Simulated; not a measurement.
Crystal: Si.

```
Si
1.0
     0.00000    2.65990    4.64324
     2.42227    0.00000    4.64324
     2.42227    2.65990    0.00000
Si
4
Direct
  0.22023 0.22023 0.77977
  0.77977 0.77977 0.22023
  0.27261 0.72739 0.27261
  0.72739 0.27261 0.72739
```

This isn't the form of Si at room conditions, which is diamond.

```yaml
Program: an electronic-structure code
Task: relaxation of cell and atoms
Functional: HSE06
Potentials_or_basis: built-in PAW
Cutoff: "420 eV (not typed: the program's choice for these potentials)"
k_mesh: 6 × 6 × 6
Occupations: fermi-dirac, width 0.05 eV
Spin: no spin polarisation
```

At the start: volume 14.96 Å³/atom.

Problem. How do energy, volume and symmetry change on relaxing?

Solution. It ends after 6 steps and the volume is 15.17 Å³/atom (+1.4 %); space group Fmmm (No. 69, to 0.05 Å).

The path:
```csv
step,energy change (eV),largest force (eV/Å),volume (Å³)
1,0.0000,0.0385,59.83
2,-0.0086,0.0599,60.56
3,-0.0089,0.0358,60.64
4,-0.0090,0.0051,60.68
5,-0.0090,0.0057,60.67
6,-0.0092,0.0057,60.67
```

Final structure:
```
CELL_PARAMETERS angstrom
0.00000 2.65151 4.71024
2.42906 0.00000 4.71024
2.42906 2.65151 0.00000
ATOMIC_POSITIONS crystal
Si 0.21917 0.21917 0.78083
Si 0.78083 0.78083 0.21917
Si 0.27302 0.72698 0.27302
Si 0.72698 0.27302 0.72698
```

Caveat: the plane-wave basis is chosen anew once the cell has moved, so the energies of steps on either side of that aren't comparable; the PAW data sets come from PBE, with cores solved anew for the run's functional, which leaves a small shift of forces and pressure.

The HSE06 cell relaxation behind this (4 atoms in its input) needed 1.7 min on one NVIDIA H100 GPU, with 2 threads of AMD EPYC 7R13 (Zen 3). The host was shared, so the time is rough. The program was a development build.
